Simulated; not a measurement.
Crystal: NaBi.

```
Bi Na
1.0
     3.40520    0.00000    0.00000
     0.00000    3.40520    0.00000
     0.00000    0.00000    4.86714
Bi Na
1 1
Direct
  0.00000 0.00000 0.00000
  0.50000 0.50000 0.50000
```

The cell is a database's computed one.

* Program: an electronic-structure code
* Task: relaxation of cell and atoms
* Functional: BLYP
* Dispersion: D4
* Potentials or basis: built-in PAW
* Cutoff: 420 eV (not typed: the program's choice for these potentials)
* k mesh: 8 × 8 × 6
* Occupations: fermi-dirac, width 0.05 eV
* Spin: no spin polarisation

At the start: volume 28.22 Å³/atom.

Question: How do energy, volume and symmetry change on relaxing?

Answer: It ends after 4 steps and the volume is 28.31 Å³/atom (+0.3 %); space group P4/mmm (No. 123, to 0.05 Å).

The path:
```csv
step,energy change (eV),largest force (eV/Å),volume (Å³)
1,0.0000,0.0000,56.44
2,-0.0067,0.0000,56.82
3,-0.0080,0.0000,56.62
4,-0.0081,0.0000,56.62
```

Final structure:
```cif
data_structure
_symmetry_space_group_name_H-M 'P 1'
_symmetry_Int_Tables_number 1
_cell_length_a 3.4553
_cell_length_b 3.4553
_cell_length_c 4.7422
_cell_angle_alpha 90.000
_cell_angle_beta 90.000
_cell_angle_gamma 90.000
_cell_volume 56.62
loop_
_atom_site_label
_atom_site_type_symbol
_atom_site_fract_x
_atom_site_fract_y
_atom_site_fract_z
_atom_site_occupancy
Bi1 Bi 0.00000 0.00000 0.00000 1
Na1 Na 0.50000 0.50000 0.50000 1
```

Caveat: the plane-wave basis is chosen anew once the cell has moved, so the energies of steps on either side of that aren't comparable; the PAW data sets come from PBE, with cores solved anew for the run's functional, which leaves a small shift of forces and pressure.

Run time: the BLYP+D4 cell relaxation behind this (2 atoms in its input) took 9.6 s (wall time) on 2 threads of Intel Xeon at 2.5 GHz (Skylake/Cascade Lake), with a peak memory of 0.39 GiB. Launch command: `dft run input.yaml --threads 2 --pin off --max-ram 5632MiB --backend cpu --events-out ev --progress --plain --runs-dir out`. The host was shared, and the program was a development build.
